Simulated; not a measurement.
## From barrier to diffusion: Cu in BN

Level of theory: DFT PBE+D3(BJ), scalar-relativistic, plane waves, PAW. Run with 420 eV cutoff, 2×2×2 k-mesh, shifted by half a step, Gaussian smearing of 0.02 eV, no spin polarisation.

Host crystal, relaxed:

```xyz
2
Lattice="1.2531 0.7235 3.2949 -1.2531 0.7235 3.2949 0.0000 -1.4469 3.2949" Properties=species:S:1:pos:R:3 pbc="T T T"
B     0.0000    0.0000    9.8817
N     0.0000    0.0000    3.2890
```

In a supercell of 32 host sites with charge +1, interstitial Cu hops to an equivalent place, moving 1.91 Å. Climbing-image nudged elastic band at fixed cell; the order of the saddle wasn't checked, and the small cell leaves errors of about a tenth of an eV. Both ends share most of their nearest neighbours, so the atom only shifts within one site or cage, and diffusion needs further steps that weren't computed.

| image | path (Å) | E − E(0) (eV) |
| --- | --- | --- |
| 0 | 0.00 | 0.000 |
| 1 | 0.36 | 0.033 |
| 2 | 0.72 | 0.115 |
| 3 | 1.08 | 0.170 |
| 4 | 1.44 | 0.115 |
| 5 | 1.80 | 0.033 |
| 6 | 2.16 | 0.000 |

Q: What are the barriers forward and back, and what attempt frequency does the shape suggest?

A: Forward 0.17 eV, back 0.17 eV, the ends being level. For a sinusoidal profile E_b sin²(πx/l), with the Cu atom alone moving, ν = (1/l)√(E_b/2m) = 1.9×10¹² s⁻¹, within an order of magnitude of the customary 10¹³ s⁻¹; a true prefactor needs the vibrations at the minimum and at the saddle.

Q: With ν = 10¹³ s⁻¹, give the forward jump rate along this one path, the wait 1/k for that jump, the diffusivity D ≈ l²k and the distance √(Dt) covered in an hour at 300, 600 and 1000 K, taking the host as solid throughout.

A: k = ν exp(−E_b/k_BT):
| T (K) | k (1/s) | wait (s) | D (cm²/s) | √(Dt) in 1 h (nm) |
| --- | --- | --- | --- | --- |
| 300 | 1.4×10¹⁰ | 7.1×10⁻¹¹ | 5.1×10⁻⁶ | 1.4×10⁶ |
| 600 | 3.8×10¹¹ | 2.7×10⁻¹² | 1.4×10⁻⁴ | 7.0×10⁶ |
| 1000 | 1.4×10¹² | 7.2×10⁻¹³ | 5.1×10⁻⁴ | 1.4×10⁷ |

D = l²k holds for six equivalent jumps in three dimensions (z l²k/6) and is a scale otherwise. Long-range transport needs a connected net of such jumps, and traps slow it. D is that of an interstitial already there. An error of 0.1 eV in the barrier changes k by a factor of 48 at 300 K and 3.2 at 1000 K.

Cost: 1 run of about 9 core-minutes, on Arm Neoverse V2 (shared hosts).